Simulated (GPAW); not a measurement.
# Bi (Im-3m) in GPAW: relaxation of cell and atoms with PBEsol+D4

Aim: the relaxation of cell and atoms of Bi with PBEsol+D4.

All numbers are computed with GPAW 26.7.0; they aren't measurements. Logs are shortened: lines on timing, memory, paths and dates and some standing lists are left out, and cuts for length are marked. The log counts tension as positive stress, the text compression.

## (1) The structure

Symmetry: Im-3m, No. 229, cubic system. The conventional cell has a = 3.963 Å, b = 3.963 Å, c = 3.963 Å, α = 90.00°, β = 90.00°, γ = 90.00°. Bi (site symmetry m-3m) has 8 Bi at 3.43 Å as nearest neighbours.

This isn't the form of Bi at room conditions, which is rhombohedral.

## (2) Relaxation of cell and atoms, PBEsol+D4

File run.py:

```python
from ase import Atoms
from ase.calculators.mixing import SumCalculator
from ase.filters import FrechetCellFilter
from ase.io import write
from ase.optimize import BFGS
from dftd4.ase import DFTD4
from gpaw import GPAW, PW, setup_paths

setup_paths.insert(0, '.')

atoms = Atoms(['Bi'],
              cell=[[-1.9814305318, 1.9814305318, 1.9814305318],
                    [1.9814305318, -1.9814305318, 1.9814305318],
                    [1.9814305318, 1.9814305318, -1.9814305318]],
              scaled_positions=[[0.0, 0.0, 0.0]],
              pbc=True)

calc = GPAW(mode=PW(600),
            xc='PBEsol',
            kpts={'size': (9, 9, 9), 'gamma': True},
            occupations={'name': 'fermi-dirac', 'width': 0.05},
            nbands=15,
            convergence={'density': 1e-05, 'forces': 0.0001},
            maxiter=150,
            txt='gpaw.txt')
atoms.calc = SumCalculator([calc, DFTD4(method='pbesol')])
opt = BFGS(FrechetCellFilter(atoms), trajectory='relax.traj', logfile='-')
done = opt.run(fmax=0.02, steps=60)
calc.write('gs.gpw')
write('result.traj', atoms)
print('Converged:', done)
print('Cell:', atoms.cell.cellpar().round(4))
print('Volume:', round(atoms.get_volume(), 4))
print(atoms.get_scaled_positions().round(5))
```

Potentials or basis: PAW data sets generated in the run's folder for this functional, pw.

The run is started by

```console
> gpaw-setup -f PBEsol Bi
> OMP_NUM_THREADS=1 python run.py
```

gpaw.txt:

```text
__  _  _
 | _ |_)|_||  |
 |__||  | ||/\| - 26.7.0

Input parameters:
  mode=PW(ecut=600.0),
  convergence={'density': 1e-05, 'forces': 0.0001},
  kpts=MonkhorstPack(size=(9, 9, 9), gamma=True),
  maxiter=150,
  nbands=15,
  occupations=Occupations(name='fermi-dirac', width=0.05),
  xc=XC(name='PBEsol')

Diagonalizing LCAO Hamiltonian
Converting LCAO to pw mode

       Bi

Atoms  # Å, Bohr magnetons
|   | symbol |        x |        y |        z |    initial magnetic moments |
|---|--------|----------|----------|----------|-----------------------------|
| 0 |     Bi | 0.000000 | 0.000000 | 0.000000 | ( 0.0000,  0.0000,  0.0000) |

Unit cell  # Å
| periodic |         x |         y |         z |  lengths |     angles |
|----------|-----------|-----------|-----------|----------|------------|
|      yes | -1.981431 |  1.981431 |  1.981431 | 3.431938 | 109.471221 |
|      yes |  1.981431 | -1.981431 |  1.981431 | 3.431938 | 109.471221 |
|      yes |  1.981431 |  1.981431 | -1.981431 | 3.431938 | 109.471221 |

Number of symmetries: 48
Symmetry operations  # r_c * U_cc + t_c -> r_c
|    | kind |            matrix            |
|----|------|------------------------------|
|  0 |  σ   |  1, 1, 1,  0, 0,-1,  0,-1, 0 |
|  1 |  C4  |  1, 1, 1,  0, 0,-1, -1, 0, 0 |
|  2 |  C2  |  1, 1, 1,  0,-1, 0,  0, 0,-1 |
|  3 |  S6  |  1, 1, 1,  0,-1, 0, -1, 0, 0 |
|  4 |  S6  |  1, 1, 1, -1, 0, 0,  0, 0,-1 |
|  5 |  C4  |  1, 1, 1, -1, 0, 0,  0,-1, 0 |
|  6 |  E   |  1, 0, 0,  0, 1, 0,  0, 0, 1 |
|  7 |  σ   |  1, 0, 0,  0, 1, 0, -1,-1,-1 |
|  8 |  σ   |  1, 0, 0,  0, 0, 1,  0, 1, 0 |
[... 186 lines left out ...]
|          3 |       -15.545 |     2.000 |
|          4 |       -15.545 |     2.000 |
|          5 |        -5.959 |     2.000 |
|          6 |        12.578 |     0.000 |
|          7 |        12.578 |     0.000 |
|          8 |        12.578 |     0.000 |
|          9 |        16.700 |     0.000 |
|         10 |        18.034 |     0.000 |
|         11 |        18.034 |     0.000 |
|         12 |        18.034 |     0.000 |
|         13 |        19.132 |     0.000 |
|         14 |        19.132 |     0.000 |

No gap
No difference between direct/indirect transitions

Stress tensor  # eV/Ang^3
|        x |         y |         z |
|----------|-----------|-----------|
| 0.013000 |  0.000000 |  0.000000 |
| 0.000000 |  0.013000 | -0.000000 |
| 0.000000 | -0.000000 |  0.013000 |

Forces  # eV/Ang
|       x |        y |       z |
|---------|----------|---------|
| 0.00000 | -0.00000 | 0.00000 |  # Bi   0

Interpolating wave functions to new cell

       Bi

Atoms  # Å, Bohr magnetons
|   | symbol |         x |         y |         z |    initial magnetic moments |
|---|--------|-----------|-----------|-----------|-----------------------------|
| 0 |     Bi | -0.000000 | -0.000000 | -0.000000 | ( 0.0000,  0.0000,  0.0000) |

Unit cell  # Å
| periodic |         x |         y |         z |  lengths |     angles |
|----------|-----------|-----------|-----------|----------|------------|
|      yes | -1.961122 |  1.961122 |  1.961122 | 3.396763 | 109.471221 |
|      yes |  1.961122 | -1.961122 |  1.961122 | 3.396763 | 109.471221 |
|      yes |  1.961122 |  1.961122 | -1.961122 | 3.396763 | 109.471221 |

Number of symmetries: 48
Symmetry operations  # r_c * U_cc + t_c -> r_c
|    | kind |            matrix            |
|----|------|------------------------------|
|  0 |  σ   |  1, 1, 1,  0, 0,-1,  0,-1, 0 |
|  1 |  C4  |  1, 1, 1,  0, 0,-1, -1, 0, 0 |
|  2 |  C2  |  1, 1, 1,  0,-1, 0,  0, 0,-1 |
|  3 |  S6  |  1, 1, 1,  0,-1, 0, -1, 0, 0 |
|  4 |  S6  |  1, 1, 1, -1, 0, 0,  0, 0,-1 |
|  5 |  C4  |  1, 1, 1, -1, 0, 0,  0,-1, 0 |
|  6 |  E   |  1, 0, 0,  0, 1, 0,  0, 0, 1 |
|  7 |  σ   |  1, 0, 0,  0, 1, 0, -1,-1,-1 |
|  8 |  σ   |  1, 0, 0,  0, 0, 1,  0, 1, 0 |
[... 186 lines left out ...]
|          3 |       -15.173 |     2.000 |
|          4 |       -15.173 |     2.000 |
|          5 |        -5.797 |     2.000 |
|          6 |        13.186 |     0.000 |
|          7 |        13.186 |     0.000 |
|          8 |        13.186 |     0.000 |
|          9 |        17.491 |     0.000 |
|         10 |        18.428 |     0.000 |
|         11 |        18.428 |     0.000 |
|         12 |        18.428 |     0.000 |
|         13 |        19.714 |     0.000 |
|         14 |        19.714 |     0.000 |

No gap
No difference between direct/indirect transitions

Stress tensor  # eV/Ang^3
|         x |        y |         z |
|-----------|----------|-----------|
|  0.002438 | 0.000000 | -0.000000 |
|  0.000000 | 0.002438 |  0.000000 |
| -0.000000 | 0.000000 |  0.002438 |

Forces  # eV/Ang
|        x |        y |       z |
|----------|----------|---------|
| -0.00000 | -0.00000 | 0.00000 |  # Bi   0

Interpolating wave functions to new cell

       Bi

Atoms  # Å, Bohr magnetons
|   | symbol |         x |         y |        z |    initial magnetic moments |
|---|--------|-----------|-----------|----------|-----------------------------|
| 0 |     Bi | -0.000000 | -0.000000 | 0.000000 | ( 0.0000,  0.0000,  0.0000) |

Unit cell  # Å
| periodic |         x |         y |         z |  lengths |     angles |
|----------|-----------|-----------|-----------|----------|------------|
|      yes | -1.936252 |  1.936252 |  1.936252 | 3.353687 | 109.471221 |
|      yes |  1.936252 | -1.936252 |  1.936252 | 3.353687 | 109.471221 |
|      yes |  1.936252 |  1.936252 | -1.936252 | 3.353687 | 109.471221 |

Number of symmetries: 48
Symmetry operations  # r_c * U_cc + t_c -> r_c
|    | kind |            matrix            |
|----|------|------------------------------|
|  0 |  σ   |  1, 1, 1,  0, 0,-1,  0,-1, 0 |
|  1 |  C4  |  1, 1, 1,  0, 0,-1, -1, 0, 0 |
|  2 |  C2  |  1, 1, 1,  0,-1, 0,  0, 0,-1 |
|  3 |  S6  |  1, 1, 1,  0,-1, 0, -1, 0, 0 |
|  4 |  S6  |  1, 1, 1, -1, 0, 0,  0, 0,-1 |
|  5 |  C4  |  1, 1, 1, -1, 0, 0,  0,-1, 0 |
|  6 |  E   |  1, 0, 0,  0, 1, 0,  0, 0, 1 |
|  7 |  σ   |  1, 0, 0,  0, 1, 0, -1,-1,-1 |
|  8 |  σ   |  1, 0, 0,  0, 0, 1,  0, 1, 0 |
[... 186 lines left out ...]
|          3 |       -14.704 |     2.000 |
|          4 |       -14.704 |     2.000 |
|          5 |        -5.595 |     2.000 |
|          6 |        13.966 |     0.000 |
|          7 |        13.966 |     0.000 |
|          8 |        13.966 |     0.000 |
|          9 |        18.509 |     0.000 |
|         10 |        18.927 |     0.000 |
|         11 |        18.927 |     0.000 |
|         12 |        18.927 |     0.000 |
|         13 |        20.461 |     0.000 |
|         14 |        20.461 |     0.000 |

No gap
No difference between direct/indirect transitions

Stress tensor  # eV/Ang^3
|         x |         y |         z |
|-----------|-----------|-----------|
| -0.012254 | -0.000000 |  0.000000 |
| -0.000000 | -0.012254 |  0.000000 |
|  0.000000 |  0.000000 | -0.012254 |

Forces  # eV/Ang
|       x |        y |        z |
|---------|----------|----------|
| 0.00000 | -0.00000 | -0.00000 |  # Bi   0

# Writing to gs.gpw (mode='')
```

It took 27 s on 1 thread of Intel Xeon Platinum 8488C (Sapphire Rapids), shared host; peak memory 0.17 GiB.

Results:

| Quantity | Value |
| --- | --- |
| Free energy | -5.3651 eV |
| Relaxed volume | 29.04 Å³/atom |
| Relaxed cell | a = 3.354 Å, b = 3.354 Å, c = 3.354 Å, α = 109.47°, β = 109.47°, γ = 109.47° |
| Space group after relaxing (to 0.05 Å) | Im-3m (No. 229) |
| Energy gained by relaxing | 23.8 meV/atom |
| Ionic steps | 3 |
| Pressure after relaxing | 0.1 GPa |
| Band gap on the k mesh | none (metal or under the smearing width) |
| Dispersion energy per atom | -0.341 eV |

The path:
```
step  energy change (eV)  largest force (eV/Å)  pressure (GPa)  volume (Å³)
   1              0.0000                0.0000           -3.71        31.12
   2             -0.0170                0.0000           -2.12        30.17
   3             -0.0238                0.0000            0.11        29.04
```

Final structure:
```
CELL_PARAMETERS angstrom
-1.93625 1.93625 1.93625
1.93625 -1.93625 1.93625
1.93625 1.93625 -1.93625
ATOMIC_POSITIONS crystal
Bi 0.00000 0.00000 0.00000
```

Caveat: the real-space grid changes only in steps as the cell moves; spin-orbit coupling is left out, which moves the levels of the heavy elements; pairwise dispersion overbinds metals, which lowers pressure and volume.
